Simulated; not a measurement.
## LiPt across functionals

```xyz
2
Lattice="2.7463 0.0000 0.0000 -1.3731 2.3783 0.0000 0.0000 0.0000 4.1705" Properties=species:S:1:pos:R:3 pbc="T T T"
Li    0.0000    0.0000    2.0852
Pt    1.3731    0.7928    0.0000
```

Atom numbers follow the list: Li1, Pt2.

The cell is the one relaxed in the Materials Project (mp-11807), not relaxed further here; entries there can be hypothetical.

Spin polarisation is left out, and whether a magnetic state lies lower isn't shown here.

No spin–orbit coupling, which matters for the heavy atoms here.

One fixed cell is solved with several functionals by LAPW (all electrons), scalar-relativistically. A positive pressure means that the functional wants a larger cell.

The runs use a Γ-centred 14×14×8 k mesh, Fermi–Dirac smearing of 0.03 eV, basis error target 0.5 meV/atom, no spin polarisation.

```json
{"setting": "PBE", "P (GPa)": "2.46", "lowest level at Γ above −25 eV, from the valence-band top or, without a gap, the Fermi level (eV)": "-8.14"}
{"setting": "LDA", "P (GPa)": "?", "lowest level at Γ above −25 eV, from the valence-band top or, without a gap, the Fermi level (eV)": "-8.18"}
{"setting": "PBEsol", "P (GPa)": "-2.51", "lowest level at Γ above −25 eV, from the valence-band top or, without a gap, the Fermi level (eV)": "-8.18"}
{"setting": "r²SCAN", "P (GPa)": "-0.65", "lowest level at Γ above −25 eV, from the valence-band top or, without a gap, the Fermi level (eV)": "?"}
```

(1) Fill in "P (GPa)" for the row "LDA".

(2) What belongs in the row "r²SCAN", column "lowest level at Γ above −25 eV, from the valence-band top or, without a gap, the Fermi level (eV)"?

Results:

(1) -6.26.

(2) -8.52.

Timing: 4 timed runs behind this (inputs of 2 atoms) took 39 to 66 s of wall time each, on one thread of Arm Neoverse V1 or Intel Xeon 6975P-C (Granite Rapids). Launch command: `dft run input.yaml --threads 1 --pin off --max-ram 2048MiB --backend cpu --events-out ev --progress --plain --runs-dir out`. The hosts were shared, so the times are rough. The program was a development build.
